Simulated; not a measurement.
Energy against total moment in ScFe2

We look at ScFe2: a measured crystal structure (space group Fd-3m), with 6 atoms per cell. The computed pressure is over 10 GPa in size, so the cell is far from the computed equilibrium volume. Source: COD entry 1523284, which need not be the ambient phase.

```yaml
crystal:
  lattice:
    - [0.00000, 3.51950, 3.51950]
    - [3.51950, 0.00000, 3.51950]
    - [3.51950, 3.51950, 0.00000]
  atoms:
    - { symbol: Sc, position: [0.50000, 0.50000, 0.50000] }
    - { symbol: Sc, position: [0.75000, 0.75000, 0.75000] }
    - { symbol: Fe, position: [0.12500, 0.12500, 0.12500] }
    - { symbol: Fe, position: [0.62500, 0.12500, 0.12500] }
    - { symbol: Fe, position: [0.12500, 0.12500, 0.62500] }
    - { symbol: Fe, position: [0.12500, 0.62500, 0.12500] }
```

Site labels below count the atoms in this order, from 1.

Computed with DFT, PBEsol, PAW, plane waves, scalar-relativistic in a development build ahead of 0.2.0.

```yaml
plane_wave_cutoff: 420 eV
k_point_mesh: 6×6×6 (Γ-centred)
occupations: Fermi–Dirac smearing, 0.1 eV
valence_electrons: 86
```

The total moment includes the space between the atomic spheres.

For a metal this mesh leaves errors of several meV/atom.

The total moment of the cell is held fixed (separate Fermi levels for the two spins), shared at the start among the Fe atoms with one sign; no search for lower states follows. Energies are free energies per cell above the lowest run, the runs with a free moment included. A row is the solution that its start led to, not a proven minimum at that M. The run at M = 0 starts without moments and gives the spin-unpolarised solution; a state with cancelling moments wasn't tried, and may lie lower.

The run at M = 4.80 μB took 8.1 s on 2 threads of AMD EPYC 7R43 64-Core Processor, with other jobs on the host, peak memory 0.51 GiB.

| fixed M (μB/cell) | F − F(lowest) (meV/cell) | moments of Sc1 Sc2 Fe3 Fe4 Fe5 Fe6 (μB) |
| --- | --- | --- |
| 0.00 | 790 | 0.00 0.00 0.00 0.00 0.00 0.00 |
| 1.20 | 711 | -0.16 -0.16 0.46 0.46 0.46 0.46 |
| 2.40 | ? | ? |
| 3.60 | 251 | -0.37 -0.37 1.26 1.26 1.26 1.26 |
| 4.80 | 47 | -0.40 -0.40 1.58 1.58 1.58 1.58 |
| 6.00 | 7 | -0.40 -0.40 1.86 1.86 1.86 1.86 |
| 7.20 | 143 | -0.35 -0.35 2.08 2.08 2.08 2.08 |
| 8.40 | ? | ? |
| 9.60 | 962 | -0.08 -0.08 2.37 2.37 2.37 2.37 |

Q: Fill in the row for M = 2.40 μB.

A: 510 meV; moments Sc1 -0.29, Sc2 -0.29, Fe3 0.88, Fe4 0.88, Fe5 0.88, Fe6 0.88 μB.

Q: Fill in the row for M = 8.40 μB.

A: 458 meV; moments Sc1 -0.25, Sc2 -0.25, Fe3 2.25, Fe4 2.25, Fe5 2.25, Fe6 2.25 μB.

Q: Where do runs with a free total moment end?

A: “parallel moments, free total moment [Fe3 4.00, Fe4 4.00, Fe5 4.00, Fe6 4.00 μB]” ends at 5.66 μB, 0 meV; “parallel moments scaled by 0.1, free total moment [Fe3 0.40, Fe4 0.40, Fe5 0.40, Fe6 0.40 μB]” ends at 5.66 μB, 0 meV. No free run was started from opposed moments.
